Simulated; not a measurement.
**Point defect: Mn on a W site in WS$_{2}$**

Theory: DFT PBE, scalar-relativistic, plane waves, PAW. Settings: 420 eV cutoff, 2×2×2 k-mesh, Gaussian smearing of 0.01 eV, collinear spin.

Host crystal, relaxed:

```
W S
1.0
     3.18778    0.00000    0.00000
    -1.59389    2.76069    0.00000
     0.00000    0.00000   14.87128
W S
2 4
Cartesian
  0.0000 1.8405 3.7178
  1.5939 0.9202 11.1535
  0.0000 1.8405 9.5824
  1.5939 0.9202 2.1467
  0.0000 1.8405 12.7245
  1.5939 0.9202 5.2889
```

Supercell of 42 atoms, rows in host cell vectors: -2 1 0; -1 -3 0; 0 0 1. Atoms relax at the host's cell, keeping the symmetry that the supercell leaves at the site. The cell is small, so energies carry finite-size errors of tenths of an eV. The host's Kohn–Sham gap is 1.63 eV. Atoms are taken from and returned to the elements' standard states. Charged cells are corrected for image charges with the computed static dielectric tensor (mean 8.8) and aligned with the host's potential at far atoms (alignment terms reach 0.16 eV). No band-filling term is added, and the Fermi level counts from the host's valence band top.

Spin-orbit coupling is left out, which matters for the bands and energies of heavy elements.

Defect: Mn on a W site at (0.333, 0.667, 0.250) of the host cell.

**Question.** What is the formation energy of the neutral defect?

**Answer.** 1.81 eV.

**Question.** Does the neutral defect carry a moment, and how do its surroundings relax?

**Answer.** It changes the cell's moment by 1.00 μB. The nearest neighbours before are 6 S at 2.42 Å; after relaxation the atoms near the site are 6 S at 2.32 Å; the largest move is 0.10 Å.

**Question.** Charges 0, -1 were computed. Which is stable where in the gap?

**Answer.** Among the charges computed the stable one is 0 at the valence band top, changing to -1 at 1.30 eV. In charge 0, -1 the cell has partly filled bands: a level of the defect may be part filled, the carrier may sit in the host's bands, or levels may cross between the k points, so transitions that involve it are doubtful. Levels between neighbouring charges: (0/-1) 1.30 eV.

Run times: 6 of the runs behind this took 3.5 s to 6.5 min of wall time each (median 61 s), on 1 to 10 threads of Arm Neoverse V1 or Intel Xeon Platinum 8259CL (Skylake/Cascade Lake), where recorded. For example: PBE single point, 21 s on 4 threads; PBE relaxation (2 runs), 4.7 to 6.5 min each on 4 threads. Launch command of the longest: `dft run input.yaml --threads 4 --pin off --max-ram 6144MiB --backend cpu --events-out ev --progress --plain --runs-dir out`. Each time covers all that its run computed. Some machines were shared, so the times are rough. The program was a development build.
